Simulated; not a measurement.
NbRh, one cell by several methods

```
Nb Rh
1.0
     2.84200   -0.01421   -0.01421
    -0.01421    2.84200   -0.01421
    -0.01904   -0.01904    3.80900
Nb Rh
1 1
Cartesian
  0.0000 0.0000 0.0000
  1.4044 1.4044 1.8903
```

Atom numbers follow the list: Nb1, Rh2.

The conventional cell has a = 3.999 Å, b = 4.039 Å, c = 3.809 Å, α = 90.00°, β = 90.81°, γ = 90.00°. Nb (atom 1) is surrounded by 8 Rh at 2.74 to 2.78 Å and 4 Nb at 2.84 Å. Rh (atom 2) is surrounded by 8 Nb at 2.74 to 2.78 Å and 4 Rh at 2.84 Å.

The cell comes from COD entry 2310202, which wasn't checked; take it as a given geometry. The listed cell was then made from it by scaling, straining or moving an atom.

Levels of theory: DFT, PBEsol, PAW with the program's default frozen-core files, scalar-relativistic; DFT, PBEsol, all-electron PAW with datasets made for the crystal, scalar-relativistic; DFT, PBEsol, all-electron LAPW, scalar-relativistic.

For PAW: a Γ-centred 14×14×11 k mesh, Fermi–Dirac smearing of 0.05 eV, cutoff 420 eV, no spin polarisation; the PAW files were made with PBE, and the program remakes their frozen cores for this functional. The crystal-made all-electron datasets (AE datasets) take a cutoff of 280 eV at this cell. LAPW targets a basis error of 1 meV/atom. The runs share mesh, smearing and spin set-up. Plane-wave (PAW) pressures include the program's estimate of the Pulay term.

Stress and pressure are positive in compression.

The change that made this cell: equal xy, yz and zx engineering shear strains of -1 %.

Spin–orbit coupling is left out, which moves gradients at and beside heavy atoms by some per cent and at worst by a factor of two.

In a metal, gradients converge slowly with the k mesh: the values move by tens of per cent from one mesh to another, at times in sign, so only the comparison on one mesh counts.

```json
{"quantity": "pressure (GPa)", "PAW": "-0.65", "AE datasets": "-0.63", "LAPW": "-0.63"}
{"quantity": "stress xx (GPa)", "PAW": "-1.29", "AE datasets": "-1.27", "LAPW": "-1.28"}
{"quantity": "stress zz (GPa)", "PAW": "0.64", "AE datasets": "0.65", "LAPW": "0.65"}
{"quantity": "stress yz (GPa)", "PAW": "1.11", "AE datasets": "1.11", "LAPW": "1.11"}
{"quantity": "stress xz (GPa)", "PAW": "1.11", "AE datasets": "1.11", "LAPW": "1.11"}
{"quantity": "stress xy (GPa)", "PAW": "0.33", "AE datasets": "0.33", "LAPW": "0.33"}
{"quantity": "field gradient Vzz at Nb1 (10²¹ V/m²)", "PAW": "-1.56", "AE datasets": "-1.53", "LAPW": "–"}
{"quantity": "field gradient Vzz at Rh2 (10²¹ V/m²)", "PAW": "3.17", "AE datasets": "3.19", "LAPW": "–"}
```

PAW's pressure differs from the LAPW value by about 0.01 GPa or less. Datasets made for the crystal and LAPW share parts of one code, so their agreement isn't an independent check.

Cost: 3 timed runs behind this (inputs of 2 atoms) took 8.4 to 96 s of wall time each, on one thread of Intel Xeon 6975P-C (Granite Rapids). Launch command: `dft run input.yaml --threads 1 --pin off --max-ram 3072MiB --backend cpu --events-out ev --progress --plain --runs-dir out`. The hosts were shared, and the program was a development build.
